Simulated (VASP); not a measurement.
# TaS2 (R3m) in VASP: further runs

Runs on TaS2. Level: PBE. Tasks: relaxation of cell and atoms.

Everything below comes from runs of VASP 6.6.1. Logs are shortened: lines on timing, memory, paths and dates and some standing lists are left out, and cuts for length are marked.

**1. The structure**

It takes space group R3m (No. 160, trigonal). Conventional cell: a = 3.338 Å, b = 3.338 Å, c = 18.985 Å, α = 90.00°, β = 90.00°, γ = 120.00°. Around Ta (site symmetry 3m) lie 6 S at 2.47 Å. S (site symmetry 3m) is surrounded by 3 Ta at 2.47 Å. Around S (site symmetry 3m) lie 3 Ta at 2.47 Å.

Measurements of this composition are mostly on another form, of space group No. 194.

**2. Relaxation of cell and atoms, PBE**

INCAR

```
SYSTEM = TaS2
PREC = Accurate ; ENCUT = 300
EDIFF = 1E-6 ; ISMEAR = 1
SIGMA = 0.1 ; LREAL = .False.
LASPH = .True. ; NELM = 80
ALGO = Normal ; ISIF = 3
LWAVE = .False. ; LCHARG = .False.
GGA = PE ; IBRION = 2
NSW = 90 ; EDIFFG = -0.01
```

KPOINTS

```
regular mesh
0
Gamma
  8 8 7
  0 0 0
```

POSCAR

```
TaS2
1.0
    1.6688130158      0.9634896439      6.3284135830
   -1.6688130158      0.9634896439      6.3284135830
    0.0000000000     -1.9269792878      6.3284135830
Ta S
1 2
Direct
    0.8332510100      0.8332510100      0.8332510100
    0.4181949200      0.4181949200      0.4181949200
    0.5815540700      0.5815540700      0.5815540700
```

Potentials or basis: VASP PAW PBE potentials, release 64 (Ta, S).

The run is started by

```bash
$ cat potpaw_PBE.64/Ta/POTCAR potpaw_PBE.64/S/POTCAR > POTCAR
$ mpirun -np 1 vasp_std > vasp.out
```

OUTCAR:

```text
SYSTEM = TaS2
   PREC = Accurate
   ENCUT = 300
   EDIFF = 1E-6
   ISMEAR = 1
   LREAL = .False.
   LASPH = .True.
   NELM = 80
   ISIF = 3
   GGA = PE
   IBRION = 2
   NSW = 90
   EDIFFG = -0.01

 ion  position               nearest neighbor table
   1  0.833  0.833  0.833-   3 2.47   3 2.47   3 2.47   2 2.47   2 2.47   2 2.47
   2  0.418  0.418  0.418-   1 2.47   1 2.47   1 2.47
   3  0.582  0.582  0.582-   1 2.47   1 2.47   1 2.47

  LATTYP: Found a trigonal (rhomboedric) cell.
 ALAT       =     6.6152904436
 COS(alpha) =     0.8727237066

  Lattice vectors:

 A1 = (   1.6688130158,   0.9634896439,   6.3284135830)
 A2 = (  -1.6688130158,   0.9634896439,   6.3284135830)
 A3 = (   0.0000000000,  -1.9269792878,   6.3284135830)

Analysis of symmetry for initial positions (statically):
=====================================================================
 Subroutine PRICEL returns:
 Original cell was already a primitive cell.

 Routine SETGRP: Setting up the symmetry group for a
 trigonal (rhombohedral) supercell.

 Subroutine GETGRP returns: Found  6 space group operations
 (whereof  6 operations were pure point group operations)
 out of a pool of 12 trial point group operations.

The static configuration has the point symmetry C_3v.

Analysis of symmetry for dynamics (positions and initial velocities):
=====================================================================
 Subroutine PRICEL returns:
 Original cell was already a primitive cell.

 Routine SETGRP: Setting up the symmetry group for a
 trigonal (rhombohedral) supercell.

 Subroutine GETGRP returns: Found  6 space group operations
 (whereof  6 operations were pure point group operations)
 out of a pool of 12 trial point group operations.

The dynamic configuration has the point symmetry C_3v.

 Subroutine INISYM returns: Found  6 space group operations
 (whereof  6 operations are pure point group operations),
 and found     1 'primitive' translations

----------------------------------------------------------------------------------------

                                     Primitive cell

  volume of cell :      61.0521

  direct lattice vectors                    reciprocal lattice vectors
     1.668813016  0.963489644  6.328413583     0.299614154  0.172982312  0.052672495
    -1.668813016  0.963489644  6.328413583    -0.299614154  0.172982312  0.052672495
     0.000000000 -1.926979288  6.328413583     0.000000000 -0.345964625  0.052672495

  length of vectors
     6.615290444  6.615290444  6.615290444     0.349951302  0.349951302  0.349951302

  position of ions in fractional coordinates (direct lattice)
     0.833251010  0.833251010  0.833251010
     0.418194920  0.418194920  0.418194920
     0.581554070  0.581554070  0.581554070

  ion indices of the primitive-cell ions
   primitive index   ion index
                 1           1
                 2           2
                 3           3

----------------------------------------------------------------------------------------

 KPOINTS: regular mesh

Automatic generation of k-mesh.
 Grid dimensions read from file:
 generate k-points for:    8    8    7

 Generating k-lattice:

  Cartesian coordinates                     Fractional coordinates (reciprocal lattice)
     0.037451769  0.021622789  0.006584062     0.125000000  0.000000000 -0.000000000
    -0.037451769  0.021622789  0.006584062     0.000000000  0.125000000 -0.000000000
     0.000000000 -0.049423518  0.007524642    -0.000000000 -0.000000000  0.142857143

  Length of vectors
     0.043743913  0.043743913  0.049993043

  Shift w.r.t. Gamma in fractional coordinates (k-lattice)
     0.000000000  0.000000000  0.000000000

 -----------------------------------------------------------------------------
|                                                                             |
|           W    W    AA    RRRRR   N    N  II  N    N   GGGG   !!!           |
|           W    W   A  A   R    R  NN   N  II  NN   N  G    G  !!!           |
|           W    W  A    A  R    R  N N  N  II  N N  N  G       !!!           |
[... 46 lines left out ...]
  0.125000  0.000000  0.142857      4.000000
  0.250000  0.000000  0.142857      4.000000
 [... further k-points ...]
   k-points           NKPTS =    129   k-points in BZ     NKDIM =    129   number of bands    NBANDS=     12
   number of dos      NEDOS =    301   number of ions     NIONS =      3
   total plane-waves  NPLWV =  64000
   dimension x,y,z NGX =    40 NGY =   40 NGZ =   40
   dimension x,y,z NGXF=    80 NGYF=   80 NGZF=   80
   ions per type =               1   2
   NGX,Y,Z   is equivalent  to a cutoff of  10.05, 10.05, 10.05 a.u.
   NGXF,Y,Z  is equivalent  to a cutoff of  20.10, 20.10, 20.10 a.u.
 SYSTEM =  TaS2
   PREC   = accura    normal or accurate (medium, high low for compatibility)
   ISTART =      0    job   : 0-new  1-cont  2-samecut
   ICHARG =      2    charge: 1-file 2-atom 10-const
   ISPIN  =      1    spin polarized calculation?
   LNONCOLLINEAR =      F non collinear calculations
   LSORBIT =      F    spin-orbit coupling
   LASPH  =      T    aspherical Exc in radial PAW
   ENCUT  =  300.0 eV  22.05 Ry    4.70 a.u.   9.34  9.34  9.34*2*pi/ulx,y,z
   NELM   =     80;   NELMIN=  2; NELMDL= -5     # of ELM steps
   EDIFF  = 0.1E-05   stopping-criterion for ELM
   LREAL  =      F    real-space projection
   EDIFFG = -.1E-01   stopping-criterion for IOM
   NSW    =     90    number of steps for IOM
   IBRION =      2    ionic relax: 0-MD 1-quasi-New 2-CG
   NFREE  =      1    steps in history (QN), initial steepest desc. (CG)
   ISIF   =      3    stress and relaxation
   ISYM   =      2    0-nonsym 1-usesym 2-fastsym
   POTIM  = 0.5000    time-step for ionic-motion
   TEBEG  =    0.0;   TEEND  =   0.0 temperature during run
   PSTRESS=    0.0 pullay stress
   NELECT =      17.0000    total number of electrons
   NUPDOWN=      -1.0000    fix difference up-down
   EMIN   =  10.00;   EMAX   =-10.00  energy-range for DOS
   EFERMI =   0.00;   METHOD = LEGACY
   ISMEAR =     1;   SIGMA  =   0.10  broadening in eV -4-tet -1-fermi 0-gaus
   EFERMI_NEDOS =   21; number of points for ismear=-14 and -15
   IALGO  =     38    algorithm
   IMIX   =      4    mixing-type and parameters
     AMIX     =   0.40;   BMIX     =  1.00
     AMIX_MAG =   1.60;   BMIX_MAG =  1.00
  volume/ion in A,a.u.               =      20.35       137.33
  Fermi-wavevector in a.u.,A,eV,Ry     =   1.069032  2.020178 15.549149  1.142830
  Thomas-Fermi vector in A             =   2.204699
   LORBIT       =      0    0 simple, 1 ext, 2 COOP (PROOUT), +10 PAW based schemes
   GGA     = PE    functional components
   LHFCALC =     F    Hartree Fock is set to
   AEXX    =    0.0000 exact exchange contribution
   IVDW    =     0    specifies the selected vdW correction
   LEPSILON=     F    determine dielectric tensor
   LRPA    =     F    only Hartree local field effects (RPA)
 conjugate gradient relaxation of ions
 non-spin polarized calculation
 Methfessel and Paxton  Order N= 1 SIGMA  =   0.10
  energy-cutoff  :      300.00
  volume of cell :       61.05
 maximum number of plane-waves:       737
 NGX is ok and might be reduce to    40
   NGX = 19   NGY = 19   NGZ = 19

--------------------------------------- Ionic step        1  -------------------------------------------

 number of electron      17.0000004 magnetization

 Free energy of the ion-electron system (eV)
  ---------------------------------------------------
  ext. energy  EPLUGINS =         0.00000000
  ---------------------------------------------------
  free energy    TOTEN  =       -23.23399645 eV

  energy without entropy =      -23.23402875  energy(sigma->0) =      -23.23400722

------------------------ aborting loop because EDIFF is reached ----------------------------------------

  FORCE on cell =-STRESS in cart. coord.  units (eV):
  Direction    XX          YY          ZZ          XY          YZ          ZX
  --------------------------------------------------------------------------------------
  -------------------------------------------------------------------------------------
  Total        0.0397603      0.0397603      0.7434880      0.0000000      0.0000000      0.0000000
  in kB        1.0434214      1.0434214     19.5111883      0.0000000      0.0000000      0.0000000
  external PRESSURE =       7.1993437 kB  Pullay stress =       0.0000000 kB
[... 92 lines left out ...]
  FREE ENERGIE OF THE ION-ELECTRON SYSTEM (eV)
  ---------------------------------------------------
  free  energy   TOTEN  =       -23.2364318579 eV

  energy  without entropy=      -23.2364315361  energy(sigma->0) =      -23.23643175

 E-fermi :   4.1528     XC(G=0): -10.0156

 val. band max:        4.1515987171   @ k =   0.5000   0.0000   0.1429
 cond. band min:       4.1570362349   @ k =   0.2500  -0.0000   0.0000
 fundamental gap:      0.0054375178
 Fermi energy:         4.1528462066

 k-point     1 :       0.0000    0.0000    0.0000
  band No.  band energies     occupation
      1      -9.9215      2.00000
      2      -8.2318      2.00000
      3      -1.8021      2.00000
      4       1.7595      2.00000
      5       1.7595      2.00000
      6       2.8586      2.00000
      7       2.8586      2.00000
      8       3.5428      2.00000
      9       4.8393     -0.00000
     10       7.3856      0.00000
     11       7.3856      0.00000
     12       7.5482      0.00000
[... 333 lines left out ...]
      1      -9.3098      2.00000
      2      -8.0862      2.00000
      3      -0.9917      2.00000
      4       0.3576      2.00000
      5       1.4591      2.00000
      6       1.8581      2.00000
      7       2.1836      2.00000
      8       3.3821      2.00000
      9       4.4307     -0.00061
     10       6.8607      0.00000
     11       7.3374      0.00000
     12       7.7081      0.00000

 [... further k-points ...]

[... ionic steps 4 to 9 ...]

--------------------------------------- Ionic step       10  -------------------------------------------

 number of electron      17.0000001 magnetization

------------------------ aborting loop because EDIFF is reached ----------------------------------------
[... 69 lines left out ...]
--------------------------------------- Ionic step       12  -------------------------------------------

 number of electron      17.0000002 magnetization

 Free energy of the ion-electron system (eV)
  ---------------------------------------------------
  ext. energy  EPLUGINS =         0.00000000
  ---------------------------------------------------
  free energy    TOTEN  =       -23.23934907 eV

  energy without entropy =      -23.23942520  energy(sigma->0) =      -23.23937445

 E-fermi :   3.9657     XC(G=0):  -9.8861

 val. band max:        3.9647516426   @ k =   0.5000   0.0000   0.1429
 cond. band min:       3.9724261623   @ k =   0.2500  -0.0000   0.0000
 fundamental gap:      0.0076745196
 Fermi energy:         3.9657067105

 k-point     1 :       0.0000    0.0000    0.0000
  band No.  band energies     occupation
      1     -10.0934      2.00000
      2      -8.4385      2.00000
      3      -1.9266      2.00000
      4       1.5605      2.00000
      5       1.5605      2.00000
      6       2.6682      2.00000
      7       2.6682      2.00000
      8       3.2491      2.00000
      9       4.6746     -0.00000
     10       7.2057      0.00000
     11       7.2060      0.00000
     12       7.3555      0.00000
[... 375 lines left out ...]
  FREE ENERGIE OF THE ION-ELECTRON SYSTEM (eV)
  ---------------------------------------------------
  free  energy   TOTEN  =       -23.2393490674 eV

  energy  without entropy=      -23.2394252032  energy(sigma->0) =      -23.23937445

 reached required accuracy - stopping structural energy minimisation
```

Run time: 6.6 min. Hardware: 1 thread of Intel Xeon 6975P-C (Granite Rapids), shared host; peak memory 0.27 GiB.

What came out:

- Free energy: -23.2393 eV
- Relaxed volume: 20.90 Å³/atom
- Relaxed cell: a = 6.804 Å, b = 6.804 Å, c = 6.804 Å, α = 28.34°, β = 28.34°, γ = 28.34°
- Space group after relaxing (to 0.05 Å): R3m (No. 160)
- Energy gained by relaxing: 1.8 meV/atom
- Ionic steps: 12
- Pressure after relaxing: 0.0 GPa
- Largest force after relaxing: 0.009 eV/Å
- Band gap on the k mesh: none (metal or under the smearing width)

Forces on the atoms (eV/Å):
```
Ta   0.000  0.000  0.009
S    0.000  0.000 -0.009
S    0.000  0.000  0.000
```

The path:
```tsv
step	energy change (eV)	largest force (eV/Å)	pressure (GPa)	volume (Å³)
1	0.0000	0.1623	0.72	61.05
2	0.0018	0.3088	-1.62	61.86
3	-0.0024	0.0429	-0.31	61.40
4	-0.0032	0.0465	0.16	61.20
5	-0.0032	0.0457	0.12	61.22
6	-0.0034	0.0440	0.12	61.30
7	-0.0041	0.0426	0.07	61.54
8	-0.0050	0.0382	0.01	62.03
9	-0.0052	0.0399	-0.06	63.01
10	-0.0053	0.0328	-0.06	62.72
11	-0.0039	0.2061	0.63	62.63
12	-0.0054	0.0088	0.03	62.70
```

Final structure:
```cif
data_structure
_symmetry_space_group_name_H-M 'P 1'
_symmetry_Int_Tables_number 1
_cell_length_a 6.8037
_cell_length_b 6.8037
_cell_length_c 6.8037
_cell_angle_alpha 28.337
_cell_angle_beta 28.337
_cell_angle_gamma 28.337
_cell_volume 62.70
loop_
_atom_site_label
_atom_site_type_symbol
_atom_site_fract_x
_atom_site_fract_y
_atom_site_fract_z
_atom_site_occupancy
Ta1 Ta 0.83323 0.83323 0.83323 1
S1 S 0.42004 0.42004 0.42004 1
S2 S 0.57974 0.57974 0.57974 1
```

Caveat: the cutoff is under 1.25 times the usual one of these potentials, so pressure, stress and relaxed cells hold a basis-set (Pulay) error. Spin-orbit coupling is left out, which matters for the levels of Ta.

**3. Relaxation of cell and atoms, PBE**

This run uses another cell than the first one, of 20.90 Å³/atom, 1.027 times its volume.

INCAR

```
SYSTEM = TaS2
PREC = Accurate ; ENCUT = 300
EDIFF = 1E-7 ; ISMEAR = 1
SIGMA = 0.1 ; LREAL = .False.
LASPH = .True. ; NELM = 80
ALGO = Normal ; ISIF = 3
LWAVE = .False. ; LCHARG = .False.
GGA = PE ; IBRION = 2
NSW = 90 ; EDIFFG = -0.005
```

KPOINTS is that of step 2.

POSCAR

```
TaS2                                    
1.0
    1.6654046876      0.9615218447      6.5263062684
   -1.6654046876      0.9615218447      6.5263062684
   -0.0000000000     -1.9230436894      6.5263062684
  Ta              S             
     1     2
Direct
     0.8332255384302685    0.8332255384302685    0.8332255384302685
     0.4200361662939197    0.4200361662939197    0.4200361662939197
     0.5797382952758101    0.5797382952758101    0.5797382952758101
```

Potentials or basis: VASP PAW PBE potentials, release 64 (Ta, S).

The run is started by

```bash
$ cat potpaw_PBE.64/Ta/POTCAR potpaw_PBE.64/S/POTCAR > POTCAR
$ mpirun -np 1 vasp_std > vasp.out
```

Run time: 6.7 min. Hardware: 1 thread of Intel Xeon 6975P-C (Granite Rapids), shared host; peak memory 0.27 GiB.

It converged, with:

| Item | Value |
| --- | --- |
| Free energy | -23.2443 eV |
| Relaxed volume | 21.05 Å³/atom |
| Relaxed cell | a = 6.845 Å, b = 6.845 Å, c = 6.845 Å, α = 28.17°, β = 28.17°, γ = 28.17° |
| Space group after relaxing (to 0.05 Å) | R3m (No. 160) |
| Energy gained by relaxing | 0.1 meV/atom |
| Ionic steps | 13 |
| Pressure after relaxing | 0.0 GPa |
| Band gap on the k mesh | none (metal or under the smearing width) |

The path:
```csv
step,energy change (eV),largest force (eV/Å),pressure (GPa),volume (Å³)
1,0.0000,0.0080,0.08,62.70
2,0.0000,0.0306,-0.12,62.80
3,0.0000,0.0118,0.00,62.74
4,0.0000,0.0129,0.00,62.75
5,0.0000,0.0121,0.00,62.76
6,0.0000,0.0223,0.02,62.81
7,0.0000,0.0594,0.05,62.91
8,-0.0001,0.0328,0.02,62.84
9,-0.0001,0.0321,0.02,62.85
10,-0.0001,0.0301,0.02,62.87
11,-0.0001,0.0260,0.02,62.90
12,-0.0001,0.0178,0.01,62.98
13,-0.0002,0.0012,0.00,63.14
```

Final structure:
```xyz
3
Lattice="1.6657 0.9617 6.5691 -1.6657 0.9617 6.5691 0.0000 -1.9234 6.5691" Properties=species:S:1:pos:R:3 pbc="T T T"
Ta    0.0000    0.0000   16.4209
S     0.0000    0.0000    8.2878
S     0.0000    0.0000   11.4148
```

Levels at points of the mesh, in eV from the Fermi level:
| k point | band 4 | band 5 | band 6 | band 7 | band 8 | band 9 | band 10 | band 11 | band 12 |
| --- | --- | --- | --- | --- | --- | --- | --- | --- | --- |
| (0.00, 0.00, 0.00) | -2.40 | -2.40 | -1.30 | -1.30 | -0.75 | 0.71 | 3.24 | 3.24 | 3.39 |
| (0.50, 0.00, 0.00) | -4.34 | -3.89 | -2.91 | -1.39 | -1.20 | -0.29 | 3.62 | 3.94 | 4.57 |
| (0.50, 0.50, 0.00) | -4.44 | -3.69 | -2.86 | -1.74 | -1.29 | -0.23 | 3.59 | 3.98 | 4.29 |

Caveat: the cutoff is under 1.25 times the usual one of these potentials, so pressure, stress and relaxed cells hold a basis-set (Pulay) error. Spin-orbit coupling is left out, which matters for the levels of Ta.
